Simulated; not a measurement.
NaHg2: single point with PBE

NaHg2:

```
CELL_PARAMETERS angstrom
5.02900 0.00000 0.00000
-2.51450 4.35524 0.00000
0.00000 0.00000 3.23040
ATOMIC_POSITIONS crystal
Hg 0.66667 0.33333 0.50000
Hg 0.33333 0.66667 0.50000
Na 0.00000 0.00000 0.00000
```

| Property | Result |
| --- | --- |
| Program | unnamed code |
| Task | single point |
| Functional | PBE |
| Potentials or basis | built-in PAW |
| Cutoff | 420 eV (not typed: the program's choice for these potentials) |
| k mesh | 6 × 6 × 8 |
| Occupations | fermi-dirac, width 0.05 eV |
| Spin | no spin polarisation |

```yaml
Pressure: 2.6 GPa
Band_gap_on_the_k_mesh: none (metal or under the smearing width)
```

Stress tensor (GPa, compression positive):
```
2.92 0.00 0.00
0.00 2.92 0.00
0.00 0.00 2.01
```

Levels at points of the mesh, in eV from the Fermi level:
| k point | band 22 | band 23 | band 24 | band 25 | band 26 | band 27 |
| --- | --- | --- | --- | --- | --- | --- |
| (0.00, 0.00, 0.00) | -6.51 | -6.51 | -0.17 | 1.14 | 1.14 | 3.66 |
| (0.00, 0.00, -0.50) | -6.00 | -4.05 | -2.29 | 2.81 | 3.98 | 3.98 |
| (0.00, -0.50, 0.00) | -6.44 | -5.51 | -5.15 | -0.73 | 0.98 | 7.65 |
| (0.00, -0.50, -0.50) | -6.12 | -2.96 | -2.16 | -0.49 | 1.07 | 1.76 |

Wall time 3.4 s on 2 threads of Intel(R) Xeon(R) Processor @ 2.70GHz, with other jobs on the host, peak memory 0.4 GiB.

The run has no spin-orbit coupling, so splittings on Hg are missing.
